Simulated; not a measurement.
A plane-wave DFT run (scalar-relativistic PAW potentials unless the input names others): input and command.

```yaml
crystal:
  lattice:
    - [1.75809449, 0.0, 0.0]
    - [-0.87904724, 1.52255449, 0.0]
    - [0.0, 0.0, 3.04329975]
  atoms:
    - { symbol: C, position: [0.3333333333, 0.6666666667, 0.0627318025] }
    - { symbol: C, position: [0.6666666667, 0.3333333333, 0.5627318025] }
    - { symbol: C, position: [0.3333333333, 0.6666666667, 0.4372681975] }
    - { symbol: C, position: [0.6666666667, 0.3333333333, 0.9372681975] }
basis:
  ecutwfc: 420
kpoints:
  mp_grid: { grid: [12, 12, 6] }
hamiltonian:
  xc: pbe
scf:
  occupations: { method: gaussian, width: 0.05 }
  max_iter: 50
output:
  forces: true
  eigenvalues: true
  stress: true
```

```bash
dft run input.yaml --threads 2 --pin off --max-ram 5120MiB --backend cpu --events-out ev --progress --plain --runs-dir out
```

Abridged log:
```
Basis set: ecut = 420 eV, 149 PW (Γ), exchange–correlation on 24×24×48 points (8 copies of the dense FFT grid, shifted against one another)
Bands: 12, of which v1, the nominal top of the filled ones, is band 8 counted from 1 (7 counted from 0)
Symmetry: 24 space group operations
k-points: 76 of 864
SCF iter   1: F=—  HF=-947.626263 eV  |F-HF|=—  |Δ(HF+E_count)|=         —  Δρ=2.38e-1  dr2=2.07e0  ethr=1.77e-3  ⟨swp⟩=6.6  Hψ=6537  notcnv=0
SCF iter   2: F=—  HF=-947.088932 eV  |F-HF|=—  |Δ(HF+E_count)|=   5.37e-1  Δρ=8.97e-2  dr2=2.80e-1  ethr=1.77e-3  ⟨swp⟩=3.0  Hψ=2598  notcnv=0  defer=4
SCF iter   3: F=—  HF=-947.035414 eV  |F-HF|=—  |Δ(HF+E_count)|=   5.35e-2  Δρ=8.06e-3  dr2=1.30e-3  ethr=1.75e-3  ⟨swp⟩=2.9  Hψ=1841  notcnv=0  defer=4
SCF iter   4: F=—  HF=-947.038050 eV  |F-HF|=—  |Δ(HF+E_count)|=   2.64e-3  Δρ=1.08e-3  dr2=3.23e-5  ethr=8.13e-6  ⟨swp⟩=2.3  Hψ=1617  notcnv=0  defer=4
SCF iter   5: F=—  HF=-947.038015 eV  |F-HF|=—  |Δ(HF+E_count)|=   3.44e-5  Δρ=1.60e-4  dr2=7.07e-7  ethr=2.02e-7  ⟨swp⟩=2.4  Hψ=1510  notcnv=0  defer=4
SCF iter   6: F=-947.038015 eV  HF=-947.038015 eV  |F-HF|=8.48e-11  |Δ(HF+E_count)|=   3.27e-7  Δρ=7.48e-6  dr2=1.28e-9  ethr=6.25e-10  ⟨swp⟩=7.8  Hψ=5146  notcnv=0
SCF 1 converged in 6 iterations: F = -947.038015 eV  dr2 = 1.28e-9
SCF converged after 6 iterations
Free energy (F): -947.038015 eV
Harris-Foulkes:  -947.038015 eV  (|F-HF|=8.48e-11)
Internal energy: -947.037619 eV  (E = F + TS)
E sigma→0 (E₀):  -947.037817 eV
Entropy (-TS):   -0.000396 eV (-0.099 meV/atom)
Fermi energy:    40.851183 eV
--- Forces (eV/Å), atoms counted from 1 ---
  atom   1  C      0.00000000     0.00000000     9.55845113
  atom   2  C      0.00000000     0.00000000     9.55845113
  atom   3  C      0.00000000     0.00000000    -9.55845113
  atom   4  C      0.00000000     0.00000000    -9.55845113
--- Stress (GPa, compression-positive) ---
     2772.542404       0.000000       0.000000
        0.000000    2772.542404       0.000000
        0.000000       0.000000    2420.872849
  P = ⅓ Tr σ = 2655.3192 GPa (26553.192 kbar)
```

Problem. The run was meant for a cell not far from equilibrium. What is wrong with this input?

Solution. The fault is a lattice far too small (lattice vectors times 0.700). Setting it back cures it. The run converged all the same, with an energy at zero smearing 14.0 eV/atom above the reference's, pressure 2655.32 GPa, largest force 9.558 eV/Å, no gap on the mesh, so convergence alone doesn't show that an input is right. A reference run of the cell with lattice vectors 2.5116 0.0000 0.0000; -1.2558 2.1751 0.0000; 0.0000 0.0000 4.3476 Å and the atoms in their places converged with pressure -15.14 GPa, largest force 0.180 eV/Å, gap on the mesh 3.44 eV.

It took 1 s on 2 threads of Intel(R) Xeon(R) Platinum 8259CL CPU @ 2.50GHz (Skylake/Cascade Lake) (shared host), peak memory 0.31 GiB.